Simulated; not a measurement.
# TiO (C2/m): relaxation of cell and atoms with PBEsol

Aim: the relaxation of cell and atoms of TiO with PBEsol.

All numbers are computed with an electronic-structure code; they aren't measurements. Logs are shortened: lines on timing, memory, paths and dates and some standing lists are left out, and cuts for length are marked.

### Step 1. Starting point

Symmetry: C2/m, No. 12, monoclinic system. Conventional cell: a = 9.320 Å, b = 4.134 Å, c = 5.848 Å, α = 90.00°, β = 107.48°, γ = 90.00°. Around Ti (site symmetry 2/m) lie 4 O at 2.08 to 2.13 Å. Ti (site symmetry m) has 5 O at 2.05 to 2.15 Å as nearest neighbours. Ti (site symmetry m) has 5 O at 1.99 to 2.14 Å as nearest neighbours. O (site symmetry m) is surrounded by 5 Ti at 2.08 to 2.13 Å. O (site symmetry m) is surrounded by 5 Ti at 2.07 to 2.15 Å. Around O (site symmetry 2/m) lie 4 Ti at 1.99 to 2.05 Å.

The cell is a database's computed one.

### Step 2. Relaxation of cell and atoms, PBEsol

Input file input.yaml:

```yaml
crystal:
  lattice:
    - [4.6600817304, -2.0668824114, 0.0]
    - [4.6600817304, 2.0668824114, 0.0]
    - [-1.7566226928, 0.0, 5.5780056953]
  atoms:
    - { symbol: Ti, position: [0.0, 0.0, 0.5] }
    - { symbol: Ti, position: [0.34175742, 0.34175742, 0.17814597] }
    - { symbol: Ti, position: [0.65824258, 0.65824258, 0.82185403] }
    - { symbol: Ti, position: [0.3554896, 0.3554896, 0.6718273] }
    - { symbol: Ti, position: [0.6445104, 0.6445104, 0.3281727] }
    - { symbol: O, position: [0.17428189, 0.17428189, 0.34665073] }
    - { symbol: O, position: [0.82571811, 0.82571811, 0.65334927] }
    - { symbol: O, position: [0.17673715, 0.17673715, 0.83084071] }
    - { symbol: O, position: [0.82326285, 0.82326285, 0.16915929] }
    - { symbol: O, position: [0.5, 0.5, 0.0] }
hamiltonian:
  xc: pbesol
  pseudopotentials: { kind: paw }
kpoints:
  mp_grid: { grid: [7, 7, 5] }
scf:
  occupations: { method: fermi_dirac, width: 0.05 }
output:
  forces: true
  stress: true
  eigenvalues: true
relax:
  f_tol: 0.01
  max_steps: 40
  cell: { stress_tol: 0.05 }
```

Potentials or basis: built-in PAW.

Launch:

```bash
$ dft run input.yaml --threads 4 --pin off --max-ram 11264MiB --backend cpu --events-out ev --progress --plain --runs-dir out
```

The program printed:

```text
Warning: RAYON_NUM_THREADS=4 ignored (pool sized by the plan → 4); use --threads N
Engine: dft, aarch64-unknown-linux-gnu
Pseudopotentials: kind: paw
Pseudopotential: Ti, paw, valence charge 12, recommended cutoff 420 eV (normal), Ti.paw
Pseudopotential: O, paw, valence charge 6, recommended cutoff 420 eV (normal), O.paw
Functional definition: PBEsol
  exchange = pbesol_x
  correlation = pbesol_c
Crystal: 10 atoms, lattice volume = 107.453 Å³
Basis set: ecut = 420 eV, 2093 PW (Γ), exchange–correlation on 72×72×80 points (8 copies of the dense FFT grid, shifted against one another)
Bands: 55, of which v1, the nominal top of the filled ones, is band 45 counted from 1 (44 counted from 0)
Symmetry: 4 space group operations
Space group: C2/m (ITA 12), of the structure as read, at distance tolerance 4.8e-5 Å
k-points: 72 of 245
Non-local potential: Ti, projectors of the file, l = 0: 3, l = 1: 2, l = 2: 3, l = 3: 1
Non-local potential: O, projectors of the file, l = 0: 2, l = 1: 2, l = 2: 1
PAW form: soft (Blöchl's): semilocal exchange-correlation on the pseudo side does not see the compensation charge
PAW frozen core: Ti, regenerated for the run's functional, and the local potential with it (the file was generated under x = pbe(κ = 0.804, μ = 0.2195149727645171), c = pbe(β = 0.06672455060314922))
PAW frozen core: O, regenerated for the run's functional, and the local potential with it (the file was generated under x = pbe(κ = 0.804, μ = 0.2195149727645171), c = pbe(β = 0.06672455060314922))
PAW one-centre angular grid: Ti, 590 points (default); XC on 64 Gauss nodes
PAW one-centre angular grid: O, 110 points (default); XC on 64 Gauss nodes
Initial density: superposition of atomic densities (neutral atoms: chi_scale 0, normalization atom), corrected by the library's trained network
Initial wavefunctions: pseudopotential atomic-orbital guess
Functional: x = pbesol(κ = 0.804, μ = 0.12345679012345678), c = pbesol(β = 0.046)
SCF iter   1: F=—  HF=-15187.441709 eV  |F-HF|=—  |Δ(HF+E_count)|=         —  Δρ=2.26e-2  dr2=8.88e-1  ethr=1.77e-3  ⟨swp⟩=5.2  Hψ=15178  notcnv=0  defer=4
preconditioner: auto → LDOS  [metal: Δε(μ)=0.048 eV  Ē_g=9.372 eV  σ=0.050 eV  W_gap=0.24  n_scr=36 (ndim 8)  ℏωp=25.3 eV  f_vac=0.023  D(μ)=2.37/eV (n_scr^D=14)  β→1.0]
SCF iter   2: F=—  HF=-15187.753721 eV  |F-HF|=—  |Δ(HF+E_count)|=   3.12e-1  Δρ=4.22e-2  dr2=3.71e0  ethr=9.87e-4  ⟨swp⟩=3.8  Hψ=7607  notcnv=0  defer=66  recentre
SCF iter   3: F=—  HF=-15187.325561 eV  |F-HF|=—  |Δ(HF+E_count)|=   4.28e-1  Δρ=5.74e-3  dr2=6.18e-2  ethr=9.87e-4  ⟨swp⟩=3.0  Hψ=7096  notcnv=0  defer=63
SCF iter   4: F=—  HF=-15187.318800 eV  |F-HF|=—  |Δ(HF+E_count)|=   6.76e-3  Δρ=1.24e-3  dr2=1.78e-3  ethr=6.87e-5  ⟨swp⟩=2.1  Hψ=5066  notcnv=0  defer=64
SCF iter   5: F=—  HF=-15187.318495 eV  |F-HF|=—  |Δ(HF+E_count)|=   3.05e-4  Δρ=2.25e-4  dr2=2.65e-5  ethr=1.98e-6  ⟨swp⟩=2.0  Hψ=5435  notcnv=0  defer=64
SCF iter   6: F=—  HF=-15187.318422 eV  |F-HF|=—  |Δ(HF+E_count)|=   7.29e-5  Δρ=8.55e-5  dr2=7.02e-6  ethr=2.94e-8  ⟨swp⟩=2.0  Hψ=6933  notcnv=0  defer=64
SCF iter   7: F=—  HF=-15187.318421 eV  |F-HF|=—  |Δ(HF+E_count)|=   1.01e-6  Δρ=2.07e-5  dr2=2.42e-7  ethr=7.79e-9  ⟨swp⟩=2.0  Hψ=5412  notcnv=0  defer=64
SCF iter   8: F=-15187.318421 eV  HF=-15187.318421 eV  |F-HF|=1.72e-8  |Δ(HF+E_count)|=   7.48e-8  Δρ=7.06e-6  dr2=3.52e-8  ethr=1.11e-10  ⟨swp⟩=12.5  Hψ=15567  notcnv=0
SCF 1 converged in 8 iterations: F = -15187.318421 eV  dr2 = 3.52e-8
relax step   1: F+E_penalty+E_count = -15187.31842109 eV  Δ(F+E_penalty+E_count) = +0.000e0 eV  max|allowed force component| = 5.262e-1 eV/Å  Δτ_max = 0.0000 Å  P = -5.341 GPa  Ω = 107.453 Å³  (8 SCF iters, dr2 threshold 1.00e-7 eV, accepted)
Crystal: 10 atoms, lattice volume = 105.522 Å³
Basis set: ecut = 420 eV, 2059 PW (Γ), exchange–correlation on 72×72×80 points (8 copies of the dense FFT grid, shifted against one another)
Initial density: handed on by an earlier stage of this run
Initial wavefunctions: those handed on with the density
iter 1 solved again at ethr=4.90e-5 eV; its pass at ethr=3.10e-3 eV (dr2=4.41e-2 eV) is discarded
SCF iter   1: F=—  HF=-15187.412702 eV  |F-HF|=—  |Δ(HF+E_count)|=         —  Δρ=5.29e-3  dr2=4.51e-2  ethr=4.90e-5  ⟨swp⟩=1.7  Hψ=19531  notcnv=0
preconditioner: auto → LDOS  [metal: Δε(μ)=0.013 eV  Ē_g=9.556 eV  σ=0.050 eV  W_gap=0.07  n_scr=36 (ndim 8)  ℏωp=25.6 eV  f_vac=0.020  D(μ)=2.82/eV (n_scr^D=20)  β→1.0]
SCF iter   2: F=—  HF=-15187.416389 eV  |F-HF|=—  |Δ(HF+E_count)|=   3.69e-3  Δρ=6.36e-3  dr2=8.65e-2  ethr=4.90e-5  ⟨swp⟩=2.8  Hψ=7164  notcnv=0
[... 92 lines left out ...]
relax step  10: F+E_penalty+E_count = -15187.44935445 eV  Δ(F+E_penalty+E_count) = +1.407e-4 eV  max|allowed force component| = 9.107e-4 eV/Å  Δτ_max = 0.0006 Å  P = -0.000 GPa  Ω = 104.358 Å³  energy of the carried Pulay correction = +3.210e-4 eV  (4 SCF iters, dr2 threshold 4.23e-8 eV, accepted)
iter 1 solved again at ethr=2.33e-7 eV; its pass at ethr=3.10e-3 eV (dr2=2.10e-4 eV) is discarded
SCF iter   1: F=—  HF=-15187.449047 eV  |F-HF|=—  |Δ(HF+E_count)|=         —  Δρ=9.37e-6  dr2=3.27e-8  ethr=2.33e-7  ⟨swp⟩=4.3  Hψ=25346  notcnv=0
eigensolver tolerance schedule: the retry pair's looser diagonalisation over-reported the residual by 6401.20 of it (diagonalisation noise at 0.93 of the residual, at the tolerance the schedule requests for it); recorded, not acted on — ethr = c·dr2/N_el stays at c = 1.0e-1
preconditioner: auto → LDOS  [metal: Δε(μ)=0.023 eV  Ē_g=9.667 eV  σ=0.050 eV  W_gap=0.12  n_scr=32 (ndim 8)  ℏωp=25.7 eV  f_vac=0.018  D(μ)=3.72/eV (n_scr^D=24)  β→1.0]
SCF iter   2: F=—  HF=-15187.448997 eV  |F-HF|=—  |Δ(HF+E_count)|=   5.04e-5  Δρ=6.18e-6  dr2=5.79e-8  ethr=3.64e-11  ⟨swp⟩=3.9  Hψ=9281  notcnv=0
SCF iter   3: F=—  HF=-15187.448997 eV  |F-HF|=—  |Δ(HF+E_count)|=   1.11e-8  Δρ=1.12e-6  dr2=1.10e-9  ethr=3.64e-11  ⟨swp⟩=2.0  Hψ=6275  notcnv=0
SCF iter   4: F=—  HF=-15187.448997 eV  |F-HF|=—  |Δ(HF+E_count)|=  7.28e-11  Δρ=5.54e-7  dr2=5.41e-10  ethr=1.22e-12  ⟨swp⟩=2.0  Hψ=6774  notcnv=0
SCF iter   5: F=-15187.448997 eV  HF=-15187.448997 eV  |F-HF|=3.82e-11  |Δ(HF+E_count)|=  5.64e-11  Δρ=2.11e-7  dr2=4.71e-11  ethr=1.00e-12  ⟨swp⟩=5.7  Hψ=14837  notcnv=0
SCF 11 converged in 5 iterations: F = -15187.448997 eV  dr2 = 4.71e-11
relax step  11: F+E_penalty+E_count = -15187.44899678 eV  Δ(F+E_penalty+E_count) = +3.577e-4 eV  max|allowed force component| = 8.875e-4 eV/Å  Δτ_max = 0.0000 Å  P = -0.003 GPa  Ω = 104.358 Å³  stress off target by 1.02e-2 GPa  SCF on the basis re-selected at this cell (its energy is not comparable with the rows above)  (5 SCF iters)
basis re-selected at this cell: Δ(F+E_penalty+E_count) = +3.577e-4 eV, ΔP = -0.003 GPa vs the last step (what re-selecting the basis moved, of the pressure what is left beyond the Pulay correction that the steps carried, after the strain that the cell walked since its last selection, with what the two solves' SCF thresholds leave and, on support functions, any second-order correction that the steps lacked; it is no measure of the basis error at this ecutwfc). This SCF's stress stands 1.02e-2 GPa from its target on what of the cell is left free (relax.cell.stress_tol is 5.00e-2 GPa) and its largest allowed force component is 8.87e-4 eV/Å (relax.f_tol is 1.00e-2 eV/Å): within both
SCF converged after 5 iterations
Free energy (F): -15187.448997 eV
Harris-Foulkes:  -15187.448997 eV  (|F-HF|=3.82e-11)
Internal energy: -15187.418190 eV  (E = F + TS)
E sigma→0 (E₀):  -15187.433593 eV
Entropy (-TS):   -0.030807 eV (-3.081 meV/atom)
Fermi energy:    15.123132 eV
--- Per-component energies (eV) ---
  E_band       = -637.440048
  E_kinetic    = 2254.776909
  E_local      = -5270.320692  (includes V_loc(G=0)·N_el)
  E_nonlocal   = 285.057011
  E_hartree    = 2104.984230
  E_xc         = -855.774766
  E_vxc        = -1086.086897  (∫ρ·V_xc dr)
  E_paw        = -5874.722265  (= ΣΔE_a)
  E_vpaw       = -1030.847702  (= ΣTr[D̂ρ^β])
  E_aug_tail   = 0.012815  (compensation charges beyond the density's cutoff)
  E_ewald      = -7832.304793
  E_core_change = 0.873361  (= ΣΔE_core)
  E_smearing   = -0.030807  (= −TS)
  E_closure    = 0.000000  (closes the sum)
  Σ components = -15187.448997   (vs F -15187.448997, Δ=0.00e0)
--- Forces (eV/Å), atoms counted from 1 ---
  atom   1  Ti    -0.00000000     0.00000000     0.00000000
  atom   2  Ti    -0.00059860    -0.00000000    -0.00078796
  atom   3  Ti     0.00059860     0.00000000     0.00078796
  atom   4  Ti     0.00085082    -0.00000000    -0.00086922
  atom   5  Ti    -0.00085082     0.00000000     0.00086922
  atom   6  O      0.00051626     0.00000000    -0.00008189
  atom   7  O     -0.00051626    -0.00000000     0.00008189
  atom   8  O      0.00052527     0.00000000     0.00088749
  atom   9  O     -0.00052527    -0.00000000    -0.00088749
  atom  10  O      0.00000000     0.00000000    -0.00000000
  max |Σ_I F_I| component: 2.17e-19 eV/Å
--- Stress (GPa, compression-positive) ---
       -0.001124       0.000000      -0.005011
        0.000000      -0.000634      -0.000000
       -0.005011      -0.000000      -0.007435
  P = ⅓ Tr σ = -0.0031 GPa (-0.031 kbar)
--- Band table (eV; the first three rows and the last of 72) ---
  k-point 0: bands = ["-42.3246", "-42.2460", "-42.1629", "-42.1628", "-41.6982", "-19.1817", "-18.9963", "-18.9524", "-18.7955", "-18.7644", "-18.7544", "-18.7345", "-18.7097", "-18.6018", "-18.5820", "-18.4514", "-18.2580", "-18.2343", "-18.1602", "-17.6713", "-6.2368", "-5.4751", "-5.3181", "-5.2570", "-4.6137", "7.3029", "7.5761", "7.6861", "7.7110", "7.8573", "8.1542", "8.3543", "8.9094", "8.9643", "9.1167", "9.2479", "9.7027", "10.1673", "10.3998", "10.4509", "12.1757", "12.8623", "14.2519", "14.6962", "14.7240", "14.8491", "15.5209", "15.8314", "16.1184", "16.2253", "16.3347", "16.6205", "16.8425", "17.0135", "17.2178"]
  k-point 1: bands = ["-42.3181", "-42.2512", "-42.1710", "-42.1562", "-41.6981", "-19.1426", "-18.9689", "-18.9448", "-18.8171", "-18.8020", "-18.7254", "-18.7093", "-18.7083", "-18.6307", "-18.5760", "-18.4553", "-18.2897", "-18.2552", "-18.1594", "-17.6717", "-6.1524", "-5.4915", "-5.3606", "-5.2461", "-4.6540", "7.4259", "7.6298", "7.7427", "7.8851", "7.8989", "8.1827", "8.3928", "8.7203", "8.9709", "9.0418", "9.3735", "9.4922", "10.0632", "10.1713", "10.2852", "12.3571", "13.1178", "14.2707", "14.6862", "14.6921", "15.0443", "15.5968", "15.8323", "15.8908", "16.0520", "16.4091", "16.7213", "16.7922", "17.0028", "17.0146"]
  k-point 2: bands = ["-42.3035", "-42.2643", "-42.1755", "-42.1536", "-41.6979", "-19.0477", "-18.9555", "-18.9282", "-18.8382", "-18.8187", "-18.7093", "-18.7049", "-18.7043", "-18.6672", "-18.5663", "-18.4569", "-18.3552", "-18.2882", "-18.1573", "-17.6724", "-5.9554", "-5.6011", "-5.4115", "-5.2229", "-4.7199", "7.7148", "7.7463", "7.8825", "7.9395", "8.0979", "8.3805", "8.4236", "8.5667", "8.6795", "9.0084", "9.2190", "9.5711", "9.6381", "9.9395", "10.0540", "12.5345", "13.5700", "14.4444", "14.6313", "14.6424", "15.2394", "15.4350", "15.7933", "15.8868", "16.1520", "16.3898", "16.5216", "16.6191", "16.8991", "16.9918"]
  k-point 71: bands = ["-42.2871", "-42.2478", "-42.1912", "-42.1670", "-41.7018", "-19.0542", "-18.9766", "-18.9472", "-18.9249", "-18.8374", "-18.7406", "-18.6958", "-18.6563", "-18.5546", "-18.5411", "-18.4071", "-18.3763", "-18.2819", "-18.2492", "-17.6677", "-5.6104", "-5.4890", "-5.4764", "-5.2370", "-4.7648", "7.1765", "7.3835", "7.5146", "7.8388", "7.9795", "8.2751", "8.5919", "8.6776", "9.0073", "9.2381", "9.2821", "9.3389", "9.3764", "9.9008", "10.1387", "12.5252", "13.5629", "13.6201", "14.1284", "14.3057", "14.9720", "15.2571", "15.8371", "16.0033", "16.8259", "17.0025", "17.0337", "17.1578", "17.3068", "17.4049"]
--- Relaxed structure (9 steps of the walk, 8 accepted, 2 SCFs on fresh bases) ---
  F+E_penalty+E_count = -15187.44899678 eV   max|allowed force component| = 8.875e-4 eV/Å   (the final SCF, on the basis selected at the relaxed cell)
  cell:  # Å, volume = 104.3576 Å³
    - [4.605367108957193, -2.061723600330624, 0.008325810969533129]
    - [4.605367108957193, 2.061723600330624, 0.008325810969533129]
    - [-1.7260321635115345, 0.0, 5.492279416307936]
  atoms:
    - { symbol: Ti, position: [1.3877787807814457e-17, 1.3877787807814457e-17, 0.5000000000000001] }
    - { symbol: Ti, position: [0.33486491708452176, 0.33486491708452176, 0.1692175270757181] }
    - { symbol: Ti, position: [0.6651350829154781, 0.6651350829154781, 0.8307824729242819] }
    - { symbol: Ti, position: [0.3478420726983055, 0.3478420726983055, 0.676238872764326] }
    - { symbol: Ti, position: [0.6521579273016944, 0.6521579273016944, 0.3237611272356742] }
    - { symbol: O, position: [0.16927344354930296, 0.16927344354930296, 0.3417818792489249] }
    - { symbol: O, position: [0.8307265564506969, 0.8307265564506969, 0.6582181207510753] }
    - { symbol: O, position: [0.1692174328836829, 0.1692174328836829, 0.8317421109588153] }
    - { symbol: O, position: [0.830782567116317, 0.830782567116317, 0.1682578890411849] }
    - { symbol: O, position: [0.5, 0.5, 2.168404344971009e-19] }
```

Wall time 93 s (4 threads of Arm Neoverse V2, shared host); peak memory 0.69 GiB.

What came out:

- Free energy: -15187.4490 eV
- Relaxed volume: 10.44 Å³/atom
- Relaxed cell: a = 5.046 Å, b = 5.046 Å, c = 5.757 Å, α = 105.79°, β = 105.79°, γ = 48.23°
- Space group after relaxing (to 0.05 Å): C2/m (No. 12)
- Energy gained by relaxing: 13.1 meV/atom
- Ionic steps: 10
- Pressure after relaxing: 0.0 GPa
- Band gap on the k mesh: none (metal or under the smearing width)

Step by step:
```tsv
step	energy change (eV)	largest force (eV/Å)	volume (Å³)
1	0.0000	0.5380	107.45
2	-0.0866	0.3490	105.52
3	-0.1358	0.1098	104.34
4	-0.1395	0.0672	104.32
5	-0.1399	0.0095	104.44
6	-0.1400	0.0080	104.44
7	-0.1305	0.0080	104.44
8	-0.1311	0.0102	104.31
9	-0.1309	0.0012	104.36
10	-0.1306	0.0012	104.36
```

Final structure:
```
CELL_PARAMETERS angstrom
4.60537 -2.06172 0.00833
4.60537 2.06172 0.00833
-1.72603 0.00000 5.49228
ATOMIC_POSITIONS crystal
Ti 0.00000 0.00000 0.50000
Ti 0.33486 0.33486 0.16922
Ti 0.66514 0.66514 0.83078
Ti 0.34784 0.34784 0.67624
Ti 0.65216 0.65216 0.32376
O 0.16927 0.16927 0.34178
O 0.83073 0.83073 0.65822
O 0.16922 0.16922 0.83174
O 0.83078 0.83078 0.16826
O 0.50000 0.50000 0.00000
```

Caveat: the plane-wave basis is chosen anew once the cell has moved, so the energies of steps on either side of that aren't comparable; the pressure holds a Pulay correction of +0.6 GPa for the finite cutoff; semilocal functionals often make such compounds metallic where correlation or magnetic order opens a gap, which also shifts bond lengths; the PAW data sets come from PBE, with cores solved anew for the run's functional, which leaves a small shift of forces and pressure.
